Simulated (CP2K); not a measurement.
# Be2C (Fm-3m) in CP2K: equation of state, part 2 of 2

CP2K 2026.2. The steps go on from the part before.

### Step 4. Single point, PBEsol, 6.90 Å³/atom (volume scaled by 1.02)

File be2c_eos.inp:

```
&GLOBAL
  PROJECT be2c_eos
  RUN_TYPE ENERGY_FORCE
  PRINT_LEVEL LOW
&END GLOBAL
&FORCE_EVAL
  METHOD QS
  STRESS_TENSOR ANALYTICAL
  &DFT
    BASIS_SET_FILE_NAME BASIS_MOLOPT_UZH
    POTENTIAL_FILE_NAME POTENTIAL_UZH
    WFN_RESTART_FILE_NAME previous-RESTART.kp
    &MGRID
      CUTOFF 850
      REL_CUTOFF 60
      NGRIDS 4
    &END MGRID
    &QS
      METHOD GPW
      EPS_DEFAULT 1.0E-10
    &END QS
    &KPOINTS
      SCHEME MONKHORST-PACK 11 11 11
      GAMMA_CENTERED T
      SYMMETRY T
      SYMMETRY_BACKEND SPGLIB
    &END KPOINTS
    &SCF
      SCF_GUESS RESTART
      EPS_SCF 1.0E-6
      MAX_SCF 100
      ADDED_MOS 12
      CHOLESKY OFF
      EPS_EIGVAL 1.0E-7
      &DIAGONALIZATION ON
        ALGORITHM STANDARD
      &END DIAGONALIZATION
      &MIXING ON
        METHOD BROYDEN_MIXING
        ALPHA 0.4
        BETA 1.5
        NBUFFER 8
      &END MIXING
      &SMEAR ON
        METHOD FERMI_DIRAC
        ELECTRONIC_TEMPERATURE [K] 580.226
      &END SMEAR
    &END SCF
    &XC
      &XC_FUNCTIONAL
        &GGA_X_PBE_SOL
        &END GGA_X_PBE_SOL
        &GGA_C_PBE_SOL
        &END GGA_C_PBE_SOL
      &END XC_FUNCTIONAL
    &END XC
    &PRINT
      &KPOINTS ON
      &END KPOINTS
      &MULLIKEN ON
      &END MULLIKEN
      &MO ON
        ENERGIES T
        OCCUPATION_NUMBERS T
        &EACH
          QS_SCF 0
        &END EACH
        ADD_LAST NUMERIC
      &END MO
    &END PRINT
  &END DFT
  &SUBSYS
    &CELL
      ABC 3.0820495916 3.0820495916 3.0820495916
      ALPHA_BETA_GAMMA 60.0000000000 60.0000000001 60.0000000005
      PERIODIC XYZ
    &END CELL
    &COORD
      C   0.0000000000 0.0000000000 0.0000000000
      Be  4.6230743874 2.6691332421 1.8873622154
      Be  1.5410247958 0.8897110807 0.6291207385
    &END COORD
    &KIND C
      BASIS_SET TZVP-MOLOPT-PBE-GTH-q4
      POTENTIAL GTH-PBE-q4
    &END KIND
    &KIND Be
      BASIS_SET TZVP-MOLOPT-PBE-GTH-q4
      POTENTIAL GTH-PBE-q4
    &END KIND
    &PRINT
      &ATOMIC_COORDINATES ON
      &END ATOMIC_COORDINATES
      &CELL ON
      &END CELL
      &SYMMETRY ON
      &END SYMMETRY
    &END PRINT
  &END SUBSYS
  &PRINT
    &FORCES ON
    &END FORCES
    &STRESS_TENSOR ON
    &END STRESS_TENSOR
  &END PRINT
&END FORCE_EVAL
```

Potentials or basis: POTENTIAL_UZH C GTH-PBE-q4, Be GTH-PBE-q4; TZVP-MOLOPT-PBE-GTH basis.

Command:

```bash
$ OMP_NUM_THREADS=1 cp2k.psmp -i be2c_eos.inp -o be2c_eos.out
```

be2c_eos.out:

```text

 CP2K| version string:                                       CP2K version 2026.2
 CP2K| Input file name                                              be2c_eos.inp

 GLOBAL| Force Environment number                                              1
 GLOBAL| Basis set file name                                    BASIS_MOLOPT_UZH
 GLOBAL| Potential file name                                       POTENTIAL_UZH
 GLOBAL| MM Potential file name                                     MM_POTENTIAL
 GLOBAL| Coordinate file name                                      __STD_INPUT__
 GLOBAL| Method name                                                        CP2K
 GLOBAL| Project name                                                   be2c_eos
 GLOBAL| Run type                                                   ENERGY_FORCE
 GLOBAL| FFT library                                                       FFTW3
 GLOBAL| Diagonalization library                                       ScaLAPACK
 GLOBAL| Cholesky decomposition library                                ScaLAPACK
 GLOBAL| DGEMM library                                                      BLAS
 GLOBAL| Direct generalized diagonalization requested                          F
 GLOBAL| Matrix multiplication library                                 ScaLAPACK
 GLOBAL| Global print level                                                  LOW
 GLOBAL| Total number of message passing processes                             1
 GLOBAL| Number of threads for this process                                    1
 GLOBAL| CPU model name                                                  UNKNOWN

 CELL| Volume [angstrom^3]:                                            20.701598
 CELL| Vector a [angstrom]:       3.082     0.000     0.000   |a| =     3.082050
 CELL| Vector b [angstrom]:       1.541     2.669     0.000   |b| =     3.082050
 CELL| Vector c [angstrom]:       1.541     0.890     2.516   |c| =     3.082050
 CELL| Angle (b,c), alpha [degree]:                                    60.000000
 CELL| Angle (a,c), beta  [degree]:                                    60.000000
 CELL| Angle (a,b), gamma [degree]:                                    60.000000
 CELL| Numerically orthorhombic:                                              NO
 CELL| Periodicity                                                           XYZ

 CELL_REF| Volume [angstrom^3]:                                        20.701598
 CELL_REF| Vector a [angstrom     3.082     0.000     0.000   |a| =     3.082050
 CELL_REF| Vector b [angstrom     1.541     2.669     0.000   |b| =     3.082050
 CELL_REF| Vector c [angstrom     1.541     0.890     2.516   |c| =     3.082050
 CELL_REF| Angle (b,c), alpha [degree]:                                60.000000
 CELL_REF| Angle (a,c), beta  [degree]:                                60.000000
 CELL_REF| Angle (a,b), gamma [degree]:                                60.000000
 CELL_REF| Numerically orthorhombic:                                          NO
 CELL_REF| Periodicity                                                       XYZ

 GENERATE|  Preliminary Number of Bonds generated:                             0
 GENERATE|  Achieved consistency in connectivity generation.

 *******************************************************************************
 *******************************************************************************
 **            Copyright (C) by CP2K developers group (2000-2026)             **
 *******************************************************************************

 TOTAL NUMBERS AND MAXIMUM NUMBERS

  Total number of            - Atomic kinds:                                   2
                             - Atoms:                                          3
                             - Shell sets:                                     3
                             - Shells:                                        17
                             - Primitive Cartesian functions:                 17
                             - Cartesian basis functions:                     32
                             - Spherical basis functions:                     31

  Maximum angular momentum of- Orbital basis functions:                        2
[... 91 lines left out ...]
 BRILLOUIN|    39           0.01803       -0.36364       -0.27273       -0.27273
 BRILLOUIN|    40           0.03606       -0.36364       -0.27273       -0.18182
 [... further k-points ...]
 *******************************************************************************

 Extrapolation method: initial_guess

 Number of electrons:                                                         12
 Number of occupied orbitals:                                                  6
 Number of molecular orbitals:                                                18

 Number of orbital functions:                                                 31
 Number of independent orbital functions:                                     31

 SCF WAVEFUNCTION OPTIMIZATION

  Step     Update method      Convergence         Total energy    Change
  ------------------------------------------------------------------------------
     1 NoMix/Diag. 0.40E+00     0.01471118       -34.8617292393 -3.49E+01
     2 Broy./Diag. 0.40E+00     0.00222524       -34.8918670397 -3.01E-02
     3 Broy./Diag. 0.40E+00     0.00261244       -34.8749755575  1.69E-02
     4 Broy./Diag. 0.40E+00     0.00098623       -34.8665663078  8.41E-03
     5 Broy./Diag. 0.40E+00     0.00007344       -34.8663883497  1.78E-04
     6 Broy./Diag. 0.40E+00     0.00014558       -34.8665738123 -1.85E-04
     7 Broy./Diag. 0.40E+00     0.00000548       -34.8665164976  5.73E-05
     8 Broy./Diag. 0.40E+00     0.00000121       -34.8665012324  1.53E-05
     9 Broy./Diag. 0.40E+00     0.00000083       -34.8665000327  1.20E-06

  *** SCF run converged in     9 steps ***

  Electronic density on regular grids:        -12.0000000877       -0.0000000877
  Core density on regular grids:               11.9999999991       -0.0000000009
  Total charge density on r-space grids:       -0.0000000886
  Total charge density g-space grids:          -0.0000000886

  Overlap energy of the core charge distribution:               0.00000000000106
  Self energy of the core charge distribution:                -41.10720399837871
  Core Hamiltonian energy:                                      5.13196297496982
  Hartree energy:                                               8.42495205290853
  Exchange-correlation energy:                                 -7.31621106215817
  Electronic entropic energy:                                  -0.00000000000036
  Fermi energy:                                                 0.34635232431293

  Total energy:                                               -34.86650003265784
  Total energy (extrapolated to T->0):                        -34.86650003265765

 MO| EIGENVALUES AND OCCUPATION NUMBERS FOR K POINT 1
 MO|
 MO|  Index      Eigenvalue [a.u.]        Eigenvalue [eV]             Occupation
 MO|      1              -3.334898             -90.747203               2.000000
 MO|      2              -3.334711             -90.742093               2.000000
 MO|      3              -0.145846              -3.968667               2.000000
 MO|      4              -0.009567              -0.260319               2.000000
 MO|      5               0.240406               6.541791               2.000000
 MO|      6               0.240406               6.541792               2.000000
[... 335 lines left out ...]
 MO|     17               1.902143              51.759932               0.000000
 MO|     18               1.952778              53.137791               0.000000
 MO| Sum:                                                              12.000000
 MO| E(Fermi):            0.346352 a.u.          9.424726 eV
 MO| Band gap:            0.321980 a.u.          8.761510 eV

 [... the levels of further k-points ...]

 !-----------------------------------------------------------------------------!
                     Mulliken Population Analysis

 #  Atom  Element  Kind  Atomic population                           Net charge
       1     C        1          4.877182                             -0.877182
       2     Be       2          3.561409                              0.438591
       3     Be       2          3.561409                              0.438591
 # Total charge                             12.000000                  0.000000

 !-----------------------------------------------------------------------------!

 ENERGY| Total FORCE_EVAL ( QS ) energy [hartree]            -34.866498742560971

 FORCES| Atomic forces [hartree/bohr]
 FORCES|   Atom     x               y               z               |f|
 FORCES|      1  7.08177698E-13  7.25053794E-13  1.94903631E-12   2.19680705E-12
 FORCES|      2  4.32249643E-09  1.06431119E-08  7.52609647E-09   1.37332419E-08
 FORCES|      3 -4.32440310E-09 -1.06459536E-08 -7.53319765E-09   1.37399365E-08
 FORCES| Sum    -1.19849430E-12 -2.11665678E-12 -5.15214429E-12
 FORCES| Total atomic force                                       5.69747447E-12

 STRESS| Analytical stress tensor [bar]
 STRESS|                        x                   y                   z
 STRESS|      x       -1.42057551018E+04   5.22013783905E-01   4.74143566559E-01
 STRESS|      y        5.22013783905E-01  -1.42095289828E+04   5.40482991766E-01
 STRESS|      z        4.74143566559E-01   5.40482991766E-01  -1.42048157476E+04
 STRESS| 1/3 Trace                                            -1.42066999441E+04
 STRESS| Determinant                                          -2.86734274314E+12

 STRESS| Eigenvectors and eigenvalues of the analytical stress tensor [bar]
 STRESS|                        1                   2                   3
 STRESS| Eigenvalues  -1.42096466509E+04  -1.42059339191E+04  -1.42045192623E+04
 STRESS|      x          -0.120479220218      0.906083114425      0.405583711766
 STRESS|      y           0.987798041107      0.068803668904      0.139717876919
 STRESS|      z          -0.098690361642     -0.417467896849      0.903316537887
```

What came out:

```
Free energy            : -948.7657 eV
Pressure               : -1.4 GPa
Band gap on the k mesh : 3.12 eV, indirect (least direct gap 4.13 eV)
Mulliken charges       : C -0.88; Be +0.44 e
```

Caveat: Mulliken charges move with the basis; the potentials were made for another functional, which shifts forces and pressure; an odd mesh through Γ misses points on the zone boundary, where band edges often lie; the basis of atomic orbitals isn't converged, which shifts pressures, moduli and gaps.

### Step 5. Single point, PBEsol, 6.49 Å³/atom (volume scaled by 0.96)

Changes to be2c_eos.inp since step 4:

```diff
@@ -73,4 +73,4 @@
     &CELL
-      ABC 3.0820495916 3.0820495916 3.0820495916
-      ALPHA_BETA_GAMMA 60.0000000000 60.0000000001 60.0000000005
+      ABC 3.0203919877 3.0203919878 3.0203919878
+      ALPHA_BETA_GAMMA 60.0000000000 60.0000000000 59.9999999998
       PERIODIC XYZ
@@ -79,4 +79,4 @@
       C   0.0000000000 0.0000000000 0.0000000000
-      Be  4.6230743874 2.6691332421 1.8873622154
-      Be  1.5410247958 0.8897110807 0.6291207385
+      Be  4.5305879816 2.6157361908 1.8496047983
+      Be  1.5101959939 0.8719120636 0.6165349328
     &END COORD
```

Command:

```bash
$ OMP_NUM_THREADS=1 cp2k.psmp -i be2c_eos.inp -o be2c_eos.out
```

It converged, with:

| Item | Value |
| --- | --- |
| Free energy | -948.7308 eV |
| Pressure | 11.2 GPa |
| Band gap on the k mesh | 3.24 eV, indirect (least direct gap 4.22 eV) |
| Mulliken charges | C -0.78; Be +0.39 e |

Caveat: Mulliken charges move with the basis; the potentials were made for another functional, which shifts forces and pressure; an odd mesh through Γ misses points on the zone boundary, where band edges often lie; the basis of atomic orbitals isn't converged, which shifts pressures, moduli and gaps.

### Step 6. Single point, PBEsol, 7.04 Å³/atom (volume scaled by 1.04)

Changes to be2c_eos.inp since step 5:

```diff
@@ -73,4 +73,4 @@
     &CELL
-      ABC 3.0203919877 3.0203919878 3.0203919878
-      ALPHA_BETA_GAMMA 60.0000000000 60.0000000000 59.9999999998
+      ABC 3.1020634614 3.1020634615 3.1020634615
+      ALPHA_BETA_GAMMA 59.9999999987 59.9999999990 59.9999999991
       PERIODIC XYZ
@@ -79,4 +79,4 @@
       C   0.0000000000 0.0000000000 0.0000000000
-      Be  4.5305879816 2.6157361908 1.8496047983
-      Be  1.5101959939 0.8719120636 0.6165349328
+      Be  4.6530951923 2.6864657618 1.8996181576
+      Be  1.5510317308 0.8954885873 0.6332060525
     &END COORD
```

Potentials or basis: POTENTIAL_UZH C GTH-PBE-q4, Be GTH-PBE-q4; TZVP-MOLOPT-PBE-GTH basis.

Command:

```bash
$ OMP_NUM_THREADS=1 cp2k.psmp -i be2c_eos.inp -o be2c_eos.out
```

It converged, with:

```
Free energy            : -948.7576 eV
Pressure               : -4.9 GPa
Band gap on the k mesh : 3.08 eV, indirect (least direct gap 4.10 eV)
Mulliken charges       : C -0.91; Be +0.46 e
```

Caveat: Mulliken charges move with the basis; the potentials were made for another functional, which shifts forces and pressure; an odd mesh through Γ misses points on the zone boundary, where band edges often lie; the basis of atomic orbitals isn't converged, which shifts pressures, moduli and gaps.

### Step 7. Single point, PBEsol, 6.36 Å³/atom (volume scaled by 0.94)

Changes to be2c_eos.inp since step 6:

```diff
@@ -73,4 +73,4 @@
     &CELL
-      ABC 3.1020634614 3.1020634615 3.1020634615
-      ALPHA_BETA_GAMMA 59.9999999987 59.9999999990 59.9999999991
+      ABC 2.9992696744 2.9992696745 2.9992696744
+      ALPHA_BETA_GAMMA 59.9999999991 59.9999999999 60.0000000007
       PERIODIC XYZ
@@ -79,4 +79,4 @@
       C   0.0000000000 0.0000000000 0.0000000000
-      Be  4.6530951923 2.6864657618 1.8996181576
-      Be  1.5510317308 0.8954885873 0.6332060525
+      Be  4.4989045116 2.5974437309 1.8366700758
+      Be  1.4996348372 0.8658145770 0.6122233586
     &END COORD
```

Command:

```bash
$ OMP_NUM_THREADS=1 cp2k.psmp -i be2c_eos.inp -o be2c_eos.out
```

Results (log left out):

* Free energy: -948.6962 eV
* Pressure: 16.2 GPa
* Band gap on the k mesh: 3.28 eV, indirect (least direct gap 4.24 eV)
* Mulliken charges: C -0.74; Be +0.37 e

Caveat: Mulliken charges move with the basis; the potentials were made for another functional, which shifts forces and pressure; an odd mesh through Γ misses points on the zone boundary, where band edges often lie; the basis of atomic orbitals isn't converged, which shifts pressures, moduli and gaps.

### Step 8. Single point, PBEsol, 7.17 Å³/atom (volume scaled by 1.06)

Changes to be2c_eos.inp since step 7:

```diff
@@ -73,4 +73,4 @@
     &CELL
-      ABC 2.9992696744 2.9992696745 2.9992696744
-      ALPHA_BETA_GAMMA 59.9999999991 59.9999999999 60.0000000007
+      ABC 3.1218223601 3.1218223603 3.1218223603
+      ALPHA_BETA_GAMMA 59.9999999991 60.0000000006 60.0000000006
       PERIODIC XYZ
@@ -79,4 +79,4 @@
       C   0.0000000000 0.0000000000 0.0000000000
-      Be  4.4989045116 2.5974437309 1.8366700758
-      Be  1.4996348372 0.8658145770 0.6122233586
+      Be  4.6827335402 2.7035774701 1.9117179626
+      Be  1.5609111801 0.9011924901 0.6372393209
     &END COORD
```

Command:

```bash
$ OMP_NUM_THREADS=1 cp2k.psmp -i be2c_eos.inp -o be2c_eos.out
```

The run converged. Its results:

```yaml
Free_energy: -948.7410 eV
Pressure: -8.1 GPa
Band_gap_on_the_k_mesh: 3.04 eV, indirect (least direct gap 4.08 eV)
Mulliken_charges: C -0.94; Be +0.47 e
```

Caveat: Mulliken charges move with the basis; the potentials were made for another functional, which shifts forces and pressure; an odd mesh through Γ misses points on the zone boundary, where band edges often lie; the basis of atomic orbitals isn't converged, which shifts pressures, moduli and gaps.

### Step 9. Equation of state, PBEsol

Potentials or basis: POTENTIAL_UZH C GTH-PBE-q4, Be GTH-PBE-q4; TZVP-MOLOPT-PBE-GTH basis.

No new run: the results of the series are fitted here.

What came out:

```yaml
Equilibrium_volume: 6.85 Å³/atom
Bulk_modulus: 192 GPa
Pressure_derivative_of_the_bulk_modulus: 3.4
```

Energy against volume, from the lowest point:
```
volume (Å³/atom)  energy (meV/atom)
           6.359              23.15
           6.495              11.64
           6.630               4.18
           6.765               0.40
           6.901               0.00
           7.036               2.70
           7.171               8.23
```

Caveat: the potentials were made for another functional, which shifts forces and pressure; the basis of atomic orbitals isn't converged, which shifts pressures, moduli and gaps.
